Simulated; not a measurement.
Theory: DFT PBE, scalar-relativistic, plane waves, PAW. All cells share a 420 eV cutoff and Γ-centred k meshes spaced at most about 0.3 Å⁻¹ (about 0.25 or finer for metals, 2π included). No spin polarisation.

Each guess is relaxed in cell and atoms at zero pressure, on a coarse mesh first where it starts far from rest and then on a converged one. The steps can't lower the symmetry of the start, but it can rise. Energies are static (0 K, no zero-point motion).

Two unrelaxed guesses for LaHg:

A.

```
CELL_PARAMETERS angstrom
3.23381 0.00000 0.00000
-1.61691 2.80057 0.00000
0.00000 0.00000 6.20079
ATOMIC_POSITIONS crystal
La 0.00000 0.00000 0.00000
Hg 0.00000 0.00000 0.50000
```

B.

```
CELL_PARAMETERS angstrom
0.00000 3.08982 3.08982
3.08982 0.00000 3.08982
3.08982 3.08982 0.00000
ATOMIC_POSITIONS crystal
La 0.00000 0.00000 0.00000
Hg 0.50000 0.50000 0.50000
```

Question: Where do they end, and which end is lower?

Answer: B ends lower, by 0.43 eV/atom. A: P6/mmm at 28.1 Å³/atom → P6/mmm at 34.4 Å³/atom; B: Fm-3m at 29.5 Å³/atom → Fm-3m (rock salt type) at 34.6 Å³/atom. Counting all near atoms (those within 1.25 times the shortest distance at each site), the end of A has La 8, Hg 8 and the end of B has La 6, Hg 6. End of A. Conventional cell: a = 3.493 Å, c = 6.503 Å. La is surrounded by 2 Hg at 3.25 Å and 6 La at 3.49 Å; Hg is surrounded by 2 La at 3.25 Å and 6 Hg at 3.49 Å. End of B. Conventional cell: a = 6.517 Å. La has 6 Hg at 3.26 Å; around Hg lie 6 La at 3.26 Å.

Ends held by symmetry can be saddle points. Neither end is the lowest form computed: that has the caesium chloride type, space group Pm-3m (No. 221), is reached from a Materials Project cell and lies 254 meV/atom below the better end. Spin–orbit coupling, which can matter for Hg, is left out. Some candidate types were left out of the draw beforehand, so a known form may be missing.
